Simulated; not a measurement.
The calculation used DFT PBE, scalar-relativistic, plane waves, PAW.

Cutoff 420 eV; k points 10×10×10 on the computed 4-atom cell (Γ-centred); Gaussian smearing, width 0.10 eV; no spin polarisation.

Structure with the computed forces (eV/Å) in the last three columns:

```xyz
4
Lattice="-0.0522 3.6005 3.3970 3.3448 0.0000 3.3448 3.3282 3.5318 0.0166" Properties=species:S:1:pos:R:3:forces:R:3 pbc="T T T" pressure_GPa=0.77
Li    0.0050   -0.0214    0.0179   -0.0030    0.0200   -0.0390
Li    1.6731    1.8044    1.6946   -0.0390   -0.0200   -0.0030
In    3.2873    3.5897    3.3794    0.1360   -0.1470   -0.0940
In    4.9658    5.3257    5.0457   -0.0940    0.1470    0.1360
```

Stress tensor (GPa, compression positive):

```
 0.98  0.53  0.51
 0.53  0.35 -0.53
 0.51 -0.53  0.98
```

Cost: the PBE single point behind this (4 atoms in its input) needed 44 s on one thread (processor not recorded). The program was a development build.
